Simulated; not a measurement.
Runs of the program on RbBr. Symmetry: Pm-3m, No. 221, cubic system. Conventional cell: a = 4.126 Å, b = 4.126 Å, c = 4.126 Å, α = 90.00°, β = 90.00°, γ = 90.00°. Rb (site symmetry m-3m) has 8 Br at 3.57 Å as nearest neighbours. Br (site symmetry m-3m) is surrounded by 8 Rb at 3.57 Å. The cell comes from a database or a generator and needn't be the stable form of this composition.

| task | level | potentials or basis | cell | k mesh | cutoff (eV) | share of exact exchange | screening of exact exchange | basis error allowed | gap on the mesh (eV) | pressure (GPa) | relaxed volume (Å³/atom) |
| --- | --- | --- | --- | --- | --- | --- | --- | --- | --- | --- | --- |
| relaxation of cell and atoms | BLYP | all-electron LAPW, scalar-relativistic | relaxed | 7 × 7 × 7 | - | - | - | 0.001 eV/atom | 3.75 | 0.0 | 39.53 |
| single point | HSE(alpha, omega) | all-electron PAW datasets made for the crystal | as given | 4 × 4 × 4 | 250 | 0.25 | 0.2 1/A | - | 5.29 | 0.5 | - |
| single point | HSE(alpha, omega) | all-electron PAW datasets made for the crystal | as given | 4 × 4 × 4 | 250 | 0.5 | 0.2 1/A | - | 6.54 | 0.1 | - |
| relaxation of cell and atoms | RPBE | all-electron LAPW, scalar-relativistic | relaxed | 7 × 7 × 7 | - | - | - | 0.001 eV/atom | 3.93 | 0.0 | (a) |
| single point | HSE(alpha, omega) | all-electron PAW datasets made for the crystal | as given | 4 × 4 × 4 | 250 | 0.2 | 0.2 1/A | - | 5.04 | 0.5 | - |
| relaxation of cell and atoms | LDA | all-electron LAPW, scalar-relativistic | relaxed | 7 × 7 × 7 | - | - | - | 0.001 eV/atom | 4.14 | 0.0 | 31.22 |
| relaxation of cell and atoms | PBEsol | all-electron LAPW, scalar-relativistic | relaxed | 7 × 7 × 7 | - | - | - | 0.001 eV/atom | 4.07 | 0.0 | 33.71 |
| relaxation of cell and atoms | revPBE | all-electron LAPW, scalar-relativistic | relaxed | 7 × 7 × 7 | - | - | - | 0.001 eV/atom | 3.94 | 0.0 | 40.50 |
| single point | HSE(alpha, omega) | all-electron PAW datasets made for the crystal | as given | 4 × 4 × 4 | 250 | 0.05 | 0.2 1/A | - | (c) | 0.7 | - |
| single point | HSE(alpha, omega) | all-electron PAW datasets made for the crystal | as given | 4 × 4 × 4 | 250 | 0.3 | 0.2 1/A | - | 5.53 | 0.4 | - |
| single point | HSE(alpha, omega) | all-electron PAW datasets made for the crystal | as given | 4 × 4 × 4 | 250 | 0.1 | 0.2 1/A | - | (b) | 0.7 | - |
| single point | HSE(alpha, omega) | all-electron PAW datasets made for the crystal | as given | 4 × 4 × 4 | 250 | 0.15 | 0.2 1/A | - | 4.80 | 0.6 | - |

Alike in all rows: no spin polarisation; smearing fermi-dirac 0.05 eV.

Question: Fill in the values left out.

Answer: (a) 41.22; (b) 4.56; (c) 4.32.

Caveats: an odd mesh through Γ misses points on the zone boundary, where band edges often lie (some runs); the volume moved by over 15 % (some runs).

A k mesh can miss the band edges, and the runs leave out spin-orbit coupling on Br, Rb.

The runs don't all hold the same shells in valence.

Runs at the PBE level aren't shown here.

Wall-clock times with 2 atoms in the input: PBEsol cell relaxation, 9.7 s; RPBE cell relaxation, 13 s; BLYP cell relaxation, 13 s; LDA cell relaxation, 13 s; HSE(alpha single point (7 runs), 19 to 23 s each. They ran on one thread of Arm Neoverse V2. Launch command: `dft run input.yaml --threads 1 --pin off --max-ram 3072MiB --backend cpu --events-out ev --progress --plain --runs-dir out`. The times give a sense of scale, and aren't a controlled comparison. The hosts were shared, and the program was a development build.
